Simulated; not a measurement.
Si2Ni:

```
Ni Si
1.0
     0.00000    2.70300    2.70300
     2.70300    0.00000    2.70300
     2.70300    2.70300    0.00000
Ni Si
1 2
Direct
  0.00000 0.00000 0.00000
  0.75000 0.75000 0.75000
  0.25000 0.25000 0.25000
```

Base run:

| Property | Result |
| --- | --- |
| Program | unnamed code |
| Functional | PBE |
| Potentials or basis | all-electron LAPW, scalar-relativistic |
| Cutoff | 269 eV |
| Density cutoff | 1075 eV |
| Basis error allowed | 0.002 eV/atom |
| k mesh | 9 × 9 × 9 |
| Occupations | fermi-dirac, width 0.05 eV |
| Spin | collinear spin, ferromagnetic start |
| Starting moments | [1.0, 0.0, 0.0] μB |

Its results: pressure 3.8 GPa; net moment 0.00 μB per cell.

Task: The run is repeated on the same cell with these changes: functional from PBE to r2SCAN. What comes out?

Result: Pressure -1.5 GPa; net moment 0.00 μB per cell.

Not every run made on this cell is shown here.

Wall-clock times with 3 atoms in the input: PBE band structure, 11 s; r2SCAN band structure, 18 s. They ran on 4 threads of Intel Xeon Platinum 8488C (Sapphire Rapids). This isn't a like-for-like benchmark. The hosts were shared with other jobs. The program was a development build.
